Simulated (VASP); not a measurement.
# ZnCu2SnSe4 (I-4) in VASP: notebook

One crystal, ZnCu2SnSe4, is run at these levels: PBE, LDA; tasks: band structure.

Everything below comes from runs of VASP 6.6.1. Logs are shortened: lines on timing, memory, paths and dates and some standing lists are left out, and cuts for length are marked.

### Step 1. The structure

Symmetry: I-4, No. 82, tetragonal system. The conventional cell has a = 5.665 Å, b = 5.665 Å, c = 11.326 Å, α = 90.00°, β = 90.00°, γ = 90.00°. Zn (site symmetry -4) has 4 Se at 2.45 Å as nearest neighbours. Cu (site symmetry -4) is surrounded by 4 Se at 2.39 Å. Around Cu (site symmetry -4) lie 4 Se at 2.39 Å. Sn (site symmetry -4) has 4 Se at 2.59 Å as nearest neighbours. Se (site symmetry 1) is surrounded by 2 Cu at 2.39 Å and 1 Zn at 2.45 Å and 1 Sn at 2.59 Å.

The cell comes from a database or a generator and needn't be the stable form of this composition.

### Step 2. Band structure, PBE

File INCAR:

```
ALGO = Normal
EDIFF = 1E-6
ENCUT = 520
GGA = PE
ISIF = 2
ISMEAR = 1
KPAR = 4
LASPH = T
LCHARG = F
LMAXMIX = 4
LREAL = F
LWAVE = F
NELM = 80
PREC = Accurate
SIGMA = 0.1
```

File KPOINTS:

```
k-points
0
Gamma
  10 10 10
```

File POSCAR:

```
ZnCu2SnSe4                              
1.0
   -2.8325121695      2.8325121667      5.6631203632
    2.8325121695     -2.8325121667      5.6631203632
    2.8325121667      2.8325121695     -5.6631203632
  Zn              Cu              Sn              Se            
     1     2     1     4
Direct
     0.7500000000000000    0.2500000000000000    0.5000000000000000
     0.2500000000000000    0.7500000000000000    0.5000000000000000
     0.0000000000000000    0.0000000000000000    0.0000000000000000
     0.5000000000000000    0.5000000000000000    0.0000000000000000
     0.6299398007125161    0.6398559926438869    0.5309960500260681
     0.1088599426178189    0.0989437506864481    0.4690039499739320
     0.9010562493135520    0.3700601992874839    0.0099161919313709
     0.3601440073561131    0.8911400573821811    0.9900838080686292
```

File KPOINTS_OPT:

```
explicit points
188
Reciprocal
 0.0000000000  0.0000000000  0.0000000000 1
 0.0000000000  0.0000000000  0.0555555556 1
 0.0000000000  0.0000000000  0.1111111111 1
 0.0000000000  0.0000000000  0.1666666667 1
 0.0000000000  0.0000000000  0.2222222222 1
 0.0000000000  0.0000000000  0.2777777778 1
[... 180 lines left out ...]
 0.0319732900  0.0319732900  0.4680267100 1
-0.0319732900 -0.0319732900  0.5319732900 1
```

Potentials or basis: VASP PAW PBE potentials, release 64 (Zn, Cu, Sn_d, Se).

Launch:

```bash
cat potpaw_PBE.64/Zn/POTCAR potpaw_PBE.64/Cu/POTCAR potpaw_PBE.64/Sn_d/POTCAR potpaw_PBE.64/Se/POTCAR > POTCAR
mpirun -np 4 vasp_std > vasp.out
```

OUTCAR:

```text
EDIFF = 1E-6
   ENCUT = 520
   GGA = PE
   ISIF = 2
   ISMEAR = 1
   LASPH = T
   LREAL = F
   NELM = 80
   PREC = Accurate

 ion  position               nearest neighbor table
   1  0.750  0.250  0.500-   8 2.45   5 2.45   7 2.45   6 2.45
   2  0.250  0.750  0.500-   5 2.39   7 2.39   6 2.39   8 2.39
   3  0.000  0.000  0.000-   8 2.39   6 2.39   7 2.39   5 2.39
   4  0.500  0.500  0.000-   8 2.59   7 2.59   5 2.59   6 2.59
   5  0.630  0.640  0.531-   2 2.39   3 2.39   1 2.45   4 2.59
   6  0.109  0.099  0.469-   2 2.39   3 2.39   1 2.45   4 2.59
   7  0.901  0.370  0.010-   2 2.39   3 2.39   1 2.45   4 2.59
   8  0.360  0.891  0.990-   2 2.39   3 2.39   1 2.45   4 2.59

  LATTYP: Found a body centered tetragonal cell.
 ALAT       =     5.6650243362
 C/A-ratio  =     1.9993278147

  Lattice vectors:

 A1 = (  -2.8325121695,   2.8325121667,   5.6631203632)
 A2 = (   2.8325121695,  -2.8325121667,   5.6631203632)
 A3 = (   2.8325121667,   2.8325121695,  -5.6631203632)

Analysis of symmetry for initial positions (statically):
=====================================================================
 Subroutine PRICEL returns:
 Original cell was already a primitive cell.

 Routine SETGRP: Setting up the symmetry group for a
 body centered tetragonal supercell.

 Subroutine GETGRP returns: Found  4 space group operations
 (whereof  4 operations were pure point group operations)
 out of a pool of 16 trial point group operations.

The static configuration has the point symmetry S_4 .

Analysis of symmetry for dynamics (positions and initial velocities):
=====================================================================
 Subroutine PRICEL returns:
 Original cell was already a primitive cell.

 Routine SETGRP: Setting up the symmetry group for a
 body centered tetragonal supercell.

 Subroutine GETGRP returns: Found  4 space group operations
 (whereof  4 operations were pure point group operations)
 out of a pool of 16 trial point group operations.

The dynamic configuration has the point symmetry S_4 .

 Subroutine INISYM returns: Found  4 space group operations
 (whereof  4 operations are pure point group operations),
 and found     1 'primitive' translations

----------------------------------------------------------------------------------------

                                     Primitive cell

  volume of cell :     181.7437

  direct lattice vectors                    reciprocal lattice vectors
    -2.832512170  2.832512167  5.663120363    -0.000000000  0.176521748  0.088290548
     2.832512170 -2.832512167  5.663120363     0.176521748  0.000000000  0.088290548
     2.832512167  2.832512170 -5.663120363     0.176521748  0.176521748  0.000000000

  length of vectors
     6.936655002  6.936655002  6.936655002     0.197370587  0.197370587  0.249639451

  position of ions in fractional coordinates (direct lattice)
     0.750000000  0.250000000  0.500000000
     0.250000000  0.750000000  0.500000000
     0.000000000  0.000000000  0.000000000
     0.500000000  0.500000000  0.000000000
     0.629939801  0.639855993  0.530996050
     0.108859943  0.098943751  0.469003950
     0.901056249  0.370060199  0.009916192
     0.360144007  0.891140057  0.990083808

  ion indices of the primitive-cell ions
   primitive index   ion index
                 1           1
                 2           2
                 3           3
                 4           4
                 5           5
                 6           6
                 7           7
                 8           8

----------------------------------------------------------------------------------------

 KPOINTS: k-points

Automatic generation of k-mesh.
 Grid dimensions read from file:
 generate k-points for:   10   10   10

 Generating k-lattice:

  Cartesian coordinates                     Fractional coordinates (reciprocal lattice)
    -0.000000000  0.017652175  0.008829055     0.100000000  0.000000000 -0.000000000
     0.017652175  0.000000000  0.008829055     0.000000000  0.100000000 -0.000000000
     0.017652175  0.017652175  0.000000000    -0.000000000  0.000000000  0.100000000

  Length of vectors
     0.019737059  0.019737059  0.024963945

  Shift w.r.t. Gamma in fractional coordinates (k-lattice)
     0.000000000  0.000000000  0.000000000

 Subroutine IBZKPT returns following result:
 ===========================================

 Found    144 irreducible k-points:

 Following reciprocal coordinates:
            Coordinates               Weight
  0.000000  0.000000  0.000000      1.000000
  0.100000  0.000000 -0.000000      8.000000
  0.200000  0.000000 -0.000000      8.000000
  0.300000 -0.000000  0.000000      8.000000
  0.400000  0.000000 -0.000000      8.000000
  0.500000  0.000000 -0.000000      4.000000
[... 16 lines left out ...]
  0.200000  0.200000 -0.000000      8.000000
  0.300000  0.200000 -0.000000      8.000000
 [... further k-points ...]
   k-points           NKPTS =    144   k-points in BZ     NKDIM =    144   number of bands    NBANDS=     43
   number of dos      NEDOS =    301   number of ions     NIONS =      8
   total plane-waves  NPLWV = 157464
   dimension x,y,z NGX =    54 NGY =   54 NGZ =   54
   dimension x,y,z NGXF=   108 NGYF=  108 NGZF=  108
   ions per type =               1   2   1   4
   NGX,Y,Z   is equivalent  to a cutoff of  12.94, 12.94, 12.94 a.u.
   NGXF,Y,Z  is equivalent  to a cutoff of  25.88, 25.88, 25.88 a.u.
 SYSTEM =  unknown system
   PREC   = accura    normal or accurate (medium, high low for compatibility)
   ISTART =      0    job   : 0-new  1-cont  2-samecut
   ICHARG =      2    charge: 1-file 2-atom 10-const
   ISPIN  =      1    spin polarized calculation?
   LNONCOLLINEAR =      F non collinear calculations
   LSORBIT =      F    spin-orbit coupling
   LASPH  =      T    aspherical Exc in radial PAW
   ENCUT  =  520.0 eV  38.22 Ry    6.18 a.u.  12.90 12.90 12.90*2*pi/ulx,y,z
   NELM   =     80;   NELMIN=  2; NELMDL= -5     # of ELM steps
   EDIFF  = 0.1E-05   stopping-criterion for ELM
   LREAL  =      F    real-space projection
   EDIFFG = 0.1E-04   stopping-criterion for IOM
   NSW    =      0    number of steps for IOM
   IBRION =     -1    ionic relax: 0-MD 1-quasi-New 2-CG
   NFREE  =      0    steps in history (QN), initial steepest desc. (CG)
   ISIF   =      2    stress and relaxation
   ISYM   =      2    0-nonsym 1-usesym 2-fastsym
   POTIM  = 0.5000    time-step for ionic-motion
   TEBEG  =    0.0;   TEEND  =   0.0 temperature during run
   PSTRESS=    0.0 pullay stress
   NELECT =      72.0000    total number of electrons
   NUPDOWN=      -1.0000    fix difference up-down
   EMIN   =  10.00;   EMAX   =-10.00  energy-range for DOS
   EFERMI =   0.00;   METHOD = LEGACY
   ISMEAR =     1;   SIGMA  =   0.10  broadening in eV -4-tet -1-fermi 0-gaus
   EFERMI_NEDOS =   21; number of points for ismear=-14 and -15
   IALGO  =     38    algorithm
   IMIX   =      4    mixing-type and parameters
     AMIX     =   0.40;   BMIX     =  1.00
     AMIX_MAG =   1.60;   BMIX_MAG =  1.00
  volume/ion in A,a.u.               =      22.72       153.31
  Fermi-wavevector in a.u.,A,eV,Ry     =   1.202355  2.272121 19.669350  1.445656
  Thomas-Fermi vector in A             =   2.338138
   LORBIT       =      0    0 simple, 1 ext, 2 COOP (PROOUT), +10 PAW based schemes
   GGA     = PE    functional components
   LHFCALC =     F    Hartree Fock is set to
   AEXX    =    0.0000 exact exchange contribution
   IVDW    =     0    specifies the selected vdW correction
   LEPSILON=     F    determine dielectric tensor
   LRPA    =     F    only Hartree local field effects (RPA)
 non-spin polarized calculation
 Methfessel and Paxton  Order N= 1 SIGMA  =   0.10
  energy-cutoff  :      520.00
  volume of cell :      181.74
 maximum number of plane-waves:      4954
 NGX is ok and might be reduce to    54
   NGX = 25   NGY = 25   NGZ = 25

 number of electron      72.0000023 magnetization

 Free energy of the ion-electron system (eV)
  ---------------------------------------------------
  ext. energy  EPLUGINS =         0.00000000
  ---------------------------------------------------
  free energy    TOTEN  =       -29.48611829 eV

  energy without entropy =      -29.48676375  energy(sigma->0) =      -29.48633344

 E-fermi :   4.1301     XC(G=0):  -9.5380

 val. band max:        4.1113827558   @ k =   0.0000   0.0000   0.0000
 cond. band min:       4.1339998636   @ k =   0.0000   0.0000   0.0000
 fundamental gap:      0.0226171079
 Fermi energy:         4.1301377298

 k-point     1 :       0.0000    0.0000    0.0000
  band No.  band energies     occupation
      1     -18.1335      2.00000
      2     -18.1299      2.00000
      3     -18.1299      2.00000
      4     -18.0771      2.00000
      5     -18.0733      2.00000
      6     -10.3184      2.00000
[... 35 lines left out ...]
     42       8.5229      0.00000
     43       8.9960      0.00000

 k-point     2 :       0.1000    0.0000   -0.0000
  band No.  band energies     occupation
      1     -18.1335      2.00000
      2     -18.1300      2.00000
      3     -18.1299      2.00000
      4     -18.0770      2.00000
      5     -18.0733      2.00000
      6     -10.2879      2.00000
[... 35 lines left out ...]
     42       8.5548      0.00000
     43       8.7944      0.00000

 k-point     3 :       0.2000    0.0000   -0.0000
  band No.  band energies     occupation
      1     -18.1336      2.00000
      2     -18.1300      2.00000
      3     -18.1299      2.00000
      4     -18.0770      2.00000
      5     -18.0733      2.00000
      6     -10.1988      2.00000
[... 919 lines left out ...]
      6     -10.0464      2.00000
[... 35 lines left out ...]
     42       8.7366      0.00000
     43       9.1070      0.00000

 k-point    24 :       0.3000    0.2000   -0.0000
  band No.  band energies     occupation
      1     -18.1338      2.00000
      2     -18.1301      2.00000
      3     -18.1300      2.00000
      4     -18.0767      2.00000
      5     -18.0732      2.00000
      6      -9.9059      2.00000
[... 35 lines left out ...]
     42       8.8189      0.00000
     43       9.2964      0.00000

 [... further k-points ...]
[... 5 lines left out ...]
  --------------------------------------------------------------------------------------
  -------------------------------------------------------------------------------------
  Total        3.8979537      3.8979537      3.9203145      0.0000000      0.0000000      0.0000000
  in kB       34.3627493     34.3627493     34.5598734      0.0000001      0.0000000      0.0000000
  external PRESSURE =      34.4284573 kB  Pullay stress =       0.0000000 kB

 VOLUME and BASIS-vectors are now :
 -----------------------------------------------------------------------------
  energy-cutoff  :      520.00
  volume of cell :      181.74
      direct lattice vectors                 reciprocal lattice vectors
    -2.832512170  2.832512167  5.663120363    -0.000000000  0.176521748  0.088290548
     2.832512170 -2.832512167  5.663120363     0.176521748  0.000000000  0.088290548
     2.832512167  2.832512170 -5.663120363     0.176521748  0.176521748  0.000000000

 POSITION                                       TOTAL-FORCE (eV/Angst)
 -----------------------------------------------------------------------------------
     -0.00000      2.83251      2.83156        -0.000000     -0.000000      0.000000
      2.83251      0.00000      2.83156        -0.000000     -0.000000      0.000000
      0.00000      0.00000      0.00000        -0.000000     -0.000000      0.000000
      0.00000      0.00000      5.66312        -0.000000     -0.000000      0.000000
      1.53214      1.47597      4.18391        -0.045701     -0.004768      0.009618
      1.30037      1.35655     -1.47921         0.045701      0.004768      0.009618
     -1.47597      1.53214      7.14233         0.004768     -0.045701     -0.009618
      4.30848      1.30037      1.47921        -0.004768      0.045701     -0.009618
 -----------------------------------------------------------------------------------
    total drift:                                0.000007      0.000007      0.000009

  FREE ENERGIE OF THE ION-ELECTRON SYSTEM (eV)
  ---------------------------------------------------
  free  energy   TOTEN  =       -29.4861182906 eV

  energy  without entropy=      -29.4867637523  energy(sigma->0) =      -29.48633344
```

It took 11 min on 4 MPI ranks of AMD EPYC 9R14 (Zen 4), shared host; peak memory 1.6 GiB.

Results:

| Property | Result |
| --- | --- |
| Free energy | -29.4861 eV |
| Pressure | 3.4 GPa |
| Largest force | 0.047 eV/Å |
| Band gap along the path | none (metal or under the smearing width) |

Forces in eV/Å, atoms in the order of the input:
```
Zn   0.000  0.000  0.000
Cu   0.000  0.000  0.000
Cu   0.000  0.000  0.000
Sn   0.000  0.000  0.000
Se  -0.046 -0.005  0.010
Se   0.046  0.005  0.010
Se   0.005 -0.046 -0.010
Se  -0.005  0.046 -0.010
```

Levels at the corners of the path, in eV from the Fermi level:
```tsv
point	band 34	band 35	band 36	band 37	band 38	band 39
Γ	-0.20	-0.02	-0.02	0.00	1.67	2.29
X	-0.82	-0.60	-0.43	0.17	1.85	2.63
X	-0.82	-0.60	-0.43	0.17	1.85	2.63
Y	-0.89	-0.78	-0.66	0.47	2.09	3.10
Y	-0.89	-0.78	-0.66	0.47	2.09	3.10
S	-1.23	-0.78	-0.67	1.17	2.14	2.75
S	-1.23	-0.78	-0.67	1.17	2.14	2.75
Γ	-0.20	-0.02	-0.02	0.00	1.67	2.29
Γ	-0.20	-0.02	-0.02	0.00	1.67	2.29
Z	-1.22	-0.98	-0.98	0.85	1.71	1.71
Z	-1.22	-0.98	-0.98	0.85	1.71	1.71
S1	-1.23	-0.78	-0.67	1.17	2.14	2.75
S1	-1.23	-0.78	-0.67	1.17	2.14	2.75
N	-1.29	-1.18	-0.62	1.36	2.75	2.94
N	-1.29	-1.18	-0.62	1.36	2.75	2.94
P	-0.86	-0.71	-0.70	0.51	2.42	2.54
P	-0.86	-0.71	-0.70	0.51	2.42	2.54
Y1	-0.89	-0.78	-0.66	0.47	2.09	3.10
Y1	-0.89	-0.78	-0.66	0.47	2.09	3.10
Z	-1.22	-0.98	-0.98	0.85	1.71	1.71
X	-0.82	-0.60	-0.43	0.17	1.85	2.63
P	-0.86	-0.71	-0.70	0.51	2.42	2.54
```

Caveat: spin-orbit coupling is left out, which moves the levels of the heavy elements; the run has no spin polarisation.

### Step 3. Band structure, LDA

INCAR: that of step 2 with these lines changed.

```diff
@@ -3,3 +3,3 @@
 ENCUT = 520
-GGA = PE
+GGA = CA
 ISIF = 2
```

KPOINTS is that of step 2.

POSCAR is that of step 2.

KPOINTS_OPT is that of step 2.

Potentials or basis: VASP PAW LDA potentials, release 64 (Zn, Cu, Sn_d, Se).

Launch:

```bash
cat potpaw_LDA.64/Zn/POTCAR potpaw_LDA.64/Cu/POTCAR potpaw_LDA.64/Sn_d/POTCAR potpaw_LDA.64/Se/POTCAR > POTCAR
mpirun -np 4 vasp_std > vasp.out
```

Run time: 10 min. Hardware: 4 MPI ranks of AMD EPYC 9R14 (Zen 4), shared host; peak memory 1.6 GiB.

It converged, with:

```
Free energy             : -35.2903 eV
Pressure                : -2.2 GPa
Largest force           : 0.028 eV/Å
Band gap along the path : none (metal or under the smearing width)
```

Forces on the atoms (eV/Å):
```
Zn   0.000  0.000  0.000
Cu   0.000  0.000  0.000
Cu   0.000  0.000  0.000
Sn   0.000  0.000  0.000
Se   0.022  0.009 -0.014
Se  -0.022 -0.009 -0.014
Se  -0.009  0.022  0.014
Se   0.009 -0.022  0.014
```

Levels at the corners of the path, in eV from the Fermi level:
```tsv
point	band 34	band 35	band 36	band 37	band 38	band 39
Γ	-0.31	-0.02	-0.02	0.00	1.58	2.20
X	-0.84	-0.62	-0.44	0.10	1.74	2.55
X	-0.84	-0.62	-0.44	0.10	1.74	2.55
Y	-0.91	-0.81	-0.68	0.41	1.99	3.03
Y	-0.91	-0.81	-0.68	0.41	1.99	3.03
S	-1.28	-0.81	-0.69	1.13	2.06	2.68
S	-1.28	-0.81	-0.69	1.13	2.06	2.68
Γ	-0.31	-0.02	-0.02	0.00	1.58	2.20
Γ	-0.31	-0.02	-0.02	0.00	1.58	2.20
Z	-1.25	-1.01	-1.01	0.81	1.63	1.63
Z	-1.25	-1.01	-1.01	0.81	1.63	1.63
S1	-1.28	-0.81	-0.69	1.13	2.06	2.68
S1	-1.28	-0.81	-0.69	1.13	2.06	2.68
N	-1.33	-1.23	-0.64	1.33	2.68	2.87
N	-1.33	-1.23	-0.64	1.33	2.68	2.87
P	-0.88	-0.74	-0.73	0.47	2.33	2.46
P	-0.88	-0.74	-0.73	0.47	2.33	2.46
Y1	-0.91	-0.81	-0.68	0.41	1.99	3.03
Y1	-0.91	-0.81	-0.68	0.41	1.99	3.03
Z	-1.25	-1.01	-1.01	0.81	1.63	1.63
X	-0.84	-0.62	-0.44	0.10	1.74	2.55
P	-0.88	-0.74	-0.73	0.47	2.33	2.46
```

Caveat: spin-orbit coupling is left out, which moves the levels of the heavy elements; the run has no spin polarisation.
